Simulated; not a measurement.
Crystal: PbO (Litharge).

```xyz
4
Lattice="3.9900 0.0000 0.0000 0.0000 3.9900 0.0000 0.0000 0.0000 5.0100" Properties=species:S:1:pos:R:3 pbc="T T T"
Pb    1.9950    0.0000    3.8076
Pb    0.0000    1.9950    1.2024
O     1.9950    1.9950    0.0000
O     0.0000    0.0000    0.0000
```

- Program: an electronic-structure code
- Task: relaxation of cell and atoms
- Functional: PBEsol
- Dispersion: D3(BJ)
- Potentials or basis: built-in PAW
- Cutoff: 420 eV (not typed: the program's choice for these potentials)
- k mesh: 7 × 7 × 6
- Occupations: fermi-dirac, width 0.05 eV
- Spin: no spin polarisation

At the start: volume 19.94 Å³/atom.

Task: Where does the relaxation end?

Result: It ends after 8 steps and the volume is 18.54 Å³/atom (-7.0 %); space group P4/nmm (No. 129, to 0.05 Å).

The path:
| step | energy change (eV) | largest force (eV/Å) | volume (Å³) |
| --- | --- | --- | --- |
| 1 | 0.0000 | 0.3239 | 79.76 |
| 2 | -0.0408 | 0.1885 | 74.49 |
| 3 | -0.0450 | 0.0483 | 74.86 |
| 4 | -0.0441 | 0.0500 | 75.34 |
| 5 | -0.0462 | 0.0009 | 74.73 |
| 6 | -0.0395 | 0.0014 | 74.73 |
| 7 | -0.0411 | 0.0008 | 74.17 |
| 8 | -0.0399 | 0.0006 | 74.17 |

Final structure:
```
Pb O
1.0
     3.96911    0.00000    0.00000
     0.00000    3.96911    0.00000
     0.00000    0.00000    4.70803
Pb O
2 2
Direct
  0.50000 0.00000 0.74944
  0.00000 0.50000 0.25056
  0.50000 0.50000 0.00000
  0.00000 0.00000 0.00000
```

Caveat: the plane-wave basis is chosen anew once the cell has moved, so the energies of steps on either side of that aren't comparable; the pressure holds a Pulay correction of +0.4 GPa for the finite cutoff; the PAW data sets come from PBE, with cores solved anew for the run's functional, which leaves a small shift of forces and pressure.

Run time: the PBEsol+D3(BJ) cell relaxation behind this (4 atoms in its input) took 39 s on 2 threads of Intel Xeon at 2.5 GHz (Skylake/Cascade Lake), with a peak memory of 0.41 GiB. The command was `dft run input.yaml --threads 2 --pin off --max-ram 5632MiB --backend cpu --events-out ev --progress --plain --runs-dir out`. The host was shared, and the program was a development build.
